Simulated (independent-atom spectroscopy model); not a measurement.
Sr₃MgSi₂O₈: microprobe k-ratios

Material: Sr₃MgSi₂O₈, density 4.226 g/cm³ (from a DFT-relaxed cell). k-ratios are calculated against notional pure-element standards by Monte Carlo with 8000 tracks; absorption is included, secondary fluorescence is not, and H to Be give no line. Absorption of lines under 1 keV comes from tables that are poor there, so their k-ratios are uncertain by tens of per cent; lines near an edge of the matrix are ill-defined too.

Beam 15 keV at normal incidence, take-off angle 40°.

| line | mass share (%) | k-ratio | k / mass fraction | escaping fraction | mean depth (nm) |
| --- | --- | --- | --- | --- | --- |
| Sr Lα | 55.8 | 0.483 | 0.87 | 0.79 | 420 |
| Mg Kα | 5.2 | 0.0398 | 0.77 | 0.61 | 430 |
| Si Kα | 11.9 | 0.109 | 0.91 | 0.77 | 420 |
| O Kα | 27.2 | 0.0878 | 0.32 | 0.18 | 460 |

Run: 0.73 s of CPU time on 1 thread of Intel(R) Xeon(R) Processor @ 2.60GHz (shared host), peak memory 0.87 GiB. The time includes the standards where they had not yet been cached.
